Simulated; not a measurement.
**Strain response of ZrGa$_{3}$**

These are results of an electronic-structure code, DFT PBEsol, scalar-relativistic, plane waves, PAW, not measurements. Run with 420 eV cutoff, 10×10×4 k-mesh, Gaussian smearing of 0.10 eV, no spin polarisation.

Reference structure (relaxed):

```
Zr Ga
1.0
     3.86179    0.00000    0.00000
     0.00000    3.86179    0.00000
     0.00000    0.00000    9.03775
Zr Ga
2 6
Direct
  0.00000 0.00000 0.00000
  0.50000 0.50000 0.50000
  0.50000 0.50000 0.00000
  0.00000 0.50000 0.25000
  0.50000 0.00000 0.25000
  0.00000 0.00000 0.50000
  0.50000 0.00000 0.75000
  0.00000 0.50000 0.75000
```

Deformation: biaxial strain in the a-b plane, with the length and tilt of c and the atoms relaxed, all within the symmetry that the strain leaves. Energies are extrapolated to zero smearing.

| strain (%) | ΔE (meV/atom) | a (Å) | b (Å) | c (Å) |
| --- | --- | --- | --- | --- |
| -3.0 | 28.0 | 3.746 | 3.746 | 9.164 |
| -2.0 | 11.7 | 3.785 | 3.785 | 9.129 |
| -1.0 | 2.8 | 3.823 | 3.823 | 9.086 |
| +0.0 | 0.0 | 3.862 | 3.862 | 9.038 |
| +1.0 | 2.6 | 3.900 | 3.900 | 8.987 |
| +2.0 | 10.2 | 3.939 | 3.939 | 8.941 |
| +3.0 | 22.6 | 3.978 | 3.978 | 8.896 |

(1) What stiffness (1/V) d²E/dε² at zero strain does a cubic fit over all points give?

(2) How does the free axis c answer a small strain?

Results:

(1) A cubic fit gives (1/V) d²E/dε² = 536 GPa at zero strain (twice the biaxial modulus).

(2) Between the innermost points its strain is -0.55 times the applied one.

Wall time of the runs with 8 atoms in the input, where recorded: PBEsol single point, 26 s; PBEsol cell relaxation (6 runs), 2 to 2.4 min each. They ran on one thread of Arm Neoverse V2. Launch command: `dft run input.yaml --threads 1 --pin off --max-ram 2560MiB --backend cpu --events-out ev --progress --plain --runs-dir out`. The times give a sense of scale, and aren't a controlled comparison. The hosts were shared, so the times are rough. The program was a development build.
